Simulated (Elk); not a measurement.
# TlI (Pm-3m) in Elk: notebook

The runs below take TlI through equation of state, with LDA.

Everything below comes from runs of Elk 11.2.3 (patched build). Logs are shortened: lines on timing, memory, paths and dates and some standing lists are left out, and cuts for length are marked.

## (1) Starting point

It takes space group Pm-3m (No. 221, cubic). The conventional cell has a = 4.198 Å, b = 4.198 Å, c = 4.198 Å, α = 90.00°, β = 90.00°, γ = 90.00°. Around Tl (site symmetry m-3m) lie 8 I at 3.64 Å. Around I (site symmetry m-3m) lie 8 Tl at 3.64 Å.

## (2) Equation of state, LDA, 34.77 Å³/atom (volume scaled by 0.94)

elk.in

```
tasks
  0

xctype
  3

rgkmax
  10.0

gmaxvr
  20.0

lmaxapw
  10

lmaxo
  8

nrmtscf
  1.5

nxlo
  2

lorbcnd
  .true.

nempty
  8

epspot
  1e-06

epsengy
  1e-05

maxscl
  120

stype
  3

swidth
  0.001837466

tforce
  .true.

sppath
  './'

avec
  7.77112543713 0.00000000000 0.00000000000
  0.00000000000 7.77112543713 0.00000000000
  0.00000000000 0.00000000000 7.77112543713

atoms
  2
  'Tl.in'
  1
  0.0000000000 0.0000000000 0.0000000000   0.000 0.000 0.000
  'I.in'
  1
  0.5000000000 0.5000000000 0.5000000000   0.000 0.000 0.000

ngridk
  6 6 6
```

Tl.in

```
 'Tl'                                       : spsymb
 'thallium'                                 : spname
  -81.0000                                  : spzn
   372567.9643                              : spmass
  0.222222E-06    2.8000    52.0168    700    : rminsp, rmt, rmaxsp, nrmt
  23                                        : nstsp
   1   0   1   2.00000  T                   : nsp, lsp, ksp, occsp, spcore
   2   0   1   2.00000  T
   2   1   1   2.00000  T
   2   1   2   4.00000  T
   3   0   1   2.00000  T
   3   1   1   2.00000  T
   3   1   2   4.00000  T
   3   2   2   4.00000  T
   3   2   3   6.00000  T
   4   0   1   2.00000  T
   4   1   1   2.00000  T
   4   1   2   4.00000  T
   4   2   2   4.00000  T
   4   2   3   6.00000  T
   4   3   3   6.00000  T
   4   3   4   8.00000  T
   5   0   1   2.00000  T
   5   1   1   2.00000  F
   5   1   2   4.00000  F
   5   2   2   4.00000  F
   5   2   3   6.00000  F
   6   0   1   2.00000  F
   6   1   1   1.00000  F
   1                                        : apword
    0.1500   0  F                           : apwe0, apwdm, apwve
   0                                        : nlx
   5                                        : nlorb
   0   2                                    : lorbl, lorbord
    0.1500   0  F                           : lorbe0, lorbdm, lorbve
    0.1500   1  F
   1   2                                    : lorbl, lorbord
    0.1500   0  F                           : lorbe0, lorbdm, lorbve
    0.1500   1  F
   2   2                                    : lorbl, lorbord
    0.1500   0  F                           : lorbe0, lorbdm, lorbve
    0.1500   1  F
   1   2                                    : lorbl, lorbord
    0.1500   0  F                           : lorbe0, lorbdm, lorbve
   -2.5798   0  T
   2   2                                    : lorbl, lorbord
    0.1500   0  F                           : lorbe0, lorbdm, lorbve
   -0.5217   0  T
```

I.in

```
 'I'                                        : spsymb
 'iodine'                                   : spname
  -53.0000                                  : spzn
   231332.6972                              : spmass
  0.274721E-06    2.6000    38.8784    600    : rminsp, rmt, rmaxsp, nrmt
  17                                        : nstsp
   1   0   1   2.00000  T                   : nsp, lsp, ksp, occsp, spcore
   2   0   1   2.00000  T
   2   1   1   2.00000  T
   2   1   2   4.00000  T
   3   0   1   2.00000  T
   3   1   1   2.00000  T
   3   1   2   4.00000  T
   3   2   2   4.00000  T
   3   2   3   6.00000  T
   4   0   1   2.00000  T
   4   1   1   2.00000  T
   4   1   2   4.00000  T
   4   2   2   4.00000  F
   4   2   3   6.00000  F
   5   0   1   2.00000  F
   5   1   1   2.00000  F
   5   1   2   3.00000  F
   1                                        : apword
    0.1500   0  F                           : apwe0, apwdm, apwve
   0                                        : nlx
   5                                        : nlorb
   0   2                                    : lorbl, lorbord
    0.1500   0  F                           : lorbe0, lorbdm, lorbve
    0.1500   1  F
   1   2                                    : lorbl, lorbord
    0.1500   0  F                           : lorbe0, lorbdm, lorbve
    0.1500   1  F
   2   2                                    : lorbl, lorbord
    0.1500   0  F                           : lorbe0, lorbdm, lorbve
    0.1500   1  F
   2   2                                    : lorbl, lorbord
    0.1500   0  F                           : lorbe0, lorbdm, lorbve
   -1.8184   0  T
   0   2                                    : lorbl, lorbord
    0.1500   0  F                           : lorbe0, lorbdm, lorbve
   -0.6456   0  T
```

Potentials or basis: APW+lo converged.

The run is started by

```
$ OMP_NUM_THREADS=2 elk
```

INFO.OUT:

```text
┌─────────────────────────┐
│ Elk code version 11.2.3 │
└─────────────────────────┘

All units are atomic (Hartree, Bohr, etc.)

┌─────────────────────────────────────────────────┐
│ Ground-state run starting from atomic densities │
└─────────────────────────────────────────────────┘

Lattice vectors :
   7.771125437       0.000000000       0.000000000
   0.000000000       7.771125437       0.000000000
   0.000000000       0.000000000       7.771125437

Reciprocal lattice vectors :
  0.8085296471       0.000000000       0.000000000
   0.000000000      0.8085296471       0.000000000
   0.000000000       0.000000000      0.8085296471

Unit cell volume      :    469.3013002
Brillouin zone volume :   0.5285521547

Muffin-tin inner radius fraction :   0.1000000000E-01

Nuclei treated as point charges

Species : 1 (Tl)
 parameters loaded from : Tl.in
 name : thallium
 nuclear charge    :   -81.00000000
 electronic charge :    81.00000000
 atomic mass :    372567.9643
 muffin-tin radius :    2.800000000
 number of radial points in muffin-tin :   1049
 inner part over the whole radius :   0.9849594087E-02
 number on inner part of muffin-tin    :    760
 approximate nuclear radius :   0.1043008296E-03
 number of mesh points to nuclear radius :    411
 atomic positions (lattice), magnetic fields (Cartesian) :
  1 :   0.00000000  0.00000000  0.00000000    0.00000000  0.00000000  0.00000000

Species : 2 (I)
 parameters loaded from : I.in
 name : iodine
 nuclear charge    :   -53.00000000
 electronic charge :    53.00000000
 atomic mass :    231332.6972
 muffin-tin radius :    2.600000000
 number of radial points in muffin-tin :    897
 inner part over the whole radius :   0.9918220294E-02
 number on inner part of muffin-tin    :    646
 approximate nuclear radius :   0.9002358621E-04
 number of mesh points to nuclear radius :    338
 atomic positions (lattice), magnetic fields (Cartesian) :
  1 :   0.50000000  0.50000000  0.50000000    0.00000000  0.00000000  0.00000000

Total number of atoms per unit cell :    2
Total muffin-tin volume :    165.5744992
 ratio of muffin-tin to unit cell volume :   0.3528106552

Spin treatment :
 spin-unpolarised

Number of Bravais lattice symmetries :   48
Number of crystal symmetries         :   48
Crystal has inversion symmetry
Real symmetric eigensolver will be used

k-point grid :      6     6     6
k-point offset :    0.000000000       0.000000000       0.000000000
k-point set is reduced with full crystal symmetry group
Total number of k-points :       20

Muffin-tin radius times maximum |G+k| :    10.00000000
 using average radius
Maximum |G+k| for APW functions       :    3.703703704
Maximum (1/2)|G+k|²                   :    6.858710562
Maximum |G| for potential and density :    20.00000000
Constant for pseudocharge density :   14
 order of it for each species :   21  21
 order of it for pair densities of each species (exact exchange by exxq0 0: 23) :   20  18
Radial integration step length :    1

G-vector grid sizes :     50    50    50
Number of G-vectors :    63317

Maximum angular momentum used for
 APW functions            :   10
 outer part of muffin-tin :    8
 inner part of muffin-tin :    2

Total nuclear charge    :   -134.0000000
Total core charge       :    98.00000000
Total valence charge    :    36.00000000
Total excess charge     :    0.000000000
Total electronic charge :    134.0000000

Effective Wigner radius, rₛ :   0.9420763831

Number of empty states         :     16
Total number of valence states :     35
Total number of core states    :     98

Conduction state local-orbitals added automatically
Third-order local-orbitals added for an l without core states : F
Total number of local-orbitals :    226

Exchange-correlation functional :      3     0     0
 Perdew-Wang/Ceperley-Alder, Phys. Rev. B 45, 13244 (1992)
 gradient requirement :    0
 local density approximation (LDA)

Smearing type :    3
[... 16 lines left out ...]

Energies :
 Fermi                       :     0.21873503555334E-01
 sum of occupied eigenvalues :     -16870.519963220
 electron kinetic            :      31029.520505926
 core electron kinetic       :      30608.068626027
 Coulomb                     :     -57874.381780400
 Coulomb potential           :     -47164.024033693
 nuclear-nuclear             :     -2153.5426169723
 electron-nuclear            :     -64308.435276131
 Madelung                    :     -34292.369763553
 xc potential                :     -736.01643545290
 exchange                    :     -532.99799862460
 correlation                 :     -13.607814472471
 electron entropic           :    -0.21580543911695E-09
 total energy                :     -27391.467087571

Density of states at Fermi energy :   0.3726221473E-05
 (states/Hartree/unit cell)

Estimated indirect band gap :   0.5866309679E-01
 from k-point 4 to k-point 20
Estimated direct band gap   :   0.7111277977E-01
 at k-point 4

Charges :
[... 12 lines left out ...]

┌─────────────────┐
│ Loop number : 2 │
└─────────────────┘

Energies :
 Fermi                       :     0.23044302155888E-01
 sum of occupied eigenvalues :     -16870.422160476
 electron kinetic            :      31028.946556419
 core electron kinetic       :      30607.660574575
 Coulomb                     :     -57874.437659624
 Coulomb potential           :     -47163.996193439
 nuclear-nuclear             :     -2153.5426169723
 electron-nuclear            :     -64308.576950298
 Madelung                    :     -34292.439562904
 xc potential                :     -735.37252345571
 exchange                    :     -532.99953318913
 correlation                 :     -13.607823278205
 electron entropic           :    -0.22839387492609E-09
 total energy                :     -27392.098459672

Density of states at Fermi energy :   0.3954341308E-05
 (states/Hartree/unit cell)

Estimated indirect band gap :   0.5846011633E-01
 from k-point 4 to k-point 20
Estimated direct band gap   :   0.7095285009E-01
 at k-point 4

Charges :
 core                        :    98.00000000
 valence                     :    36.00000000
 interstitial                :    3.585420775
 muffin-tins (core leakage)
  species : 1 (Tl)
   atom 1                    :    79.32919625     (  0.3653476477E-04)
  species : 2 (I)
   atom 1                    :    51.08538297     (  0.2053153525E-03)
 total in muffin-tins        :    130.4145792
 total calculated charge     :    133.9997834
 total charge                :    134.0000000
 error                       :   0.2166460713E-03

RMS change in Kohn-Sham potential (target) :   0.9926794984E-01 (  0.1000000000E-05)
Absolute change in total energy (target)   :   0.6313721013     (  0.1000000000E-04)

[... 14 loops left out; their totals and residuals stand in TOTENERGY.OUT and RMSDVS.OUT ...]

┌──────────────────┐
│ Loop number : 17 │
└──────────────────┘

Energies :
 Fermi                       :     0.15460372337979
 sum of occupied eigenvalues :     -16856.018682313
 electron kinetic            :      31032.749725855
 core electron kinetic       :      30609.929869853
 Coulomb                     :     -57876.974051575
 Coulomb potential           :     -47163.195762829
 nuclear-nuclear             :     -2153.5426169723
 electron-nuclear            :     -64314.663777373
 Madelung                    :     -34295.376170160
 xc potential                :     -725.57264533870
 exchange                    :     -533.06384631167
 correlation                 :     -13.608062900099
 electron entropic           :    -0.95862206035857E-08
 total energy                :     -27390.896234941

Density of states at Fermi energy :   0.2093832467E-03
 (states/Hartree/unit cell)

Estimated indirect band gap :   0.4575526682E-01
 from k-point 11 to k-point 20
Estimated direct band gap   :   0.6181397349E-01
 at k-point 4

Charges :
 core                        :    98.00000000
 valence                     :    36.00000000
 interstitial                :    3.643164466
 muffin-tins (core leakage)
  species : 1 (Tl)
   atom 1                    :    79.43044539     (  0.3516715887E-04)
  species : 2 (I)
   atom 1                    :    50.92639014     (  0.2030363628E-03)
 total in muffin-tins        :    130.3568355
 total calculated charge     :    133.9997858
 total charge                :    134.0000000
 error                       :   0.2142155279E-03

RMS change in Kohn-Sham potential (target) :   0.7272346987E-08 (  0.1000000000E-05)
Absolute change in total energy (target)   :   0.2377884812E-05 (  0.1000000000E-04)

Convergence targets achieved

┌──────────────────┐
│ Loop number : 18 │
└──────────────────┘

Energies :
 Fermi                       :     0.15460372208958
 sum of occupied eigenvalues :     -16856.018682480
 electron kinetic            :      31032.749725546
 core electron kinetic       :      30609.929869653
 Coulomb                     :     -57876.974051503
 Coulomb potential           :     -47163.195762803
 nuclear-nuclear             :     -2153.5426169723
 electron-nuclear            :     -64314.663777314
 Madelung                    :     -34295.376170101
 xc potential                :     -725.57264522299
 exchange                    :     -533.06384631164
 correlation                 :     -13.608062900152
 electron entropic           :    -0.95862215292615E-08
 total energy                :     -27390.896235178

Density of states at Fermi energy :   0.2093832685E-03
 (states/Hartree/unit cell)

Estimated indirect band gap :   0.4575526643E-01
 from k-point 11 to k-point 20
Estimated direct band gap   :   0.6181397324E-01
 at k-point 4

Charges :
 core                        :    98.00000000
 valence                     :    36.00000000
 interstitial                :    3.643164464
 muffin-tins (core leakage)
  species : 1 (Tl)
   atom 1                    :    79.43044540     (  0.3516715618E-04)
  species : 2 (I)
   atom 1                    :    50.92639014     (  0.2030363620E-03)
 total in muffin-tins        :    130.3568355
 total calculated charge     :    133.9997858
 total charge                :    134.0000000
 error                       :   0.2142155240E-03

┌──────────────────────────────┐
│ Self-consistent loop stopped │
└──────────────────────────────┘

Warning : core states of species 2 leak from the muffin-tin :   0.2030363620E-03

Wrote STATE.OUT

Forces :
 species :    1 (Tl)
  atom :    1
   Hellmann-Feynman          :    -0.00000000    0.00000000    0.00000000
   IBS                       :     0.00000000   -0.00000000    0.00000000
   total force               :     0.00000000   -0.00000000    0.00000000
   total magnitude           :     0.00000000
 species :    2 (I)
  atom :    1
   Hellmann-Feynman          :     0.00000000    0.00000000    0.00000000
   IBS                       :    -0.00000000    0.00000000    0.00000000
   total force               :    -0.00000000    0.00000000    0.00000000
   total magnitude           :     0.00000000
```

Run time: 37 s. Hardware: 2 threads of Arm Neoverse V1, shared host; peak memory 0.24 GiB.

What came out:

| Item | Value |
| --- | --- |
| Free energy | -745344.2571 eV |
| Band gap on the k mesh | 1.25 eV, indirect (least direct gap 1.68 eV) |

Caveat: spin-orbit coupling is left out, which as a rule narrows the gap of such compounds by several tenths of an eV; some core charge leaks from the spheres.

(Part 1 of 2 ends here.)
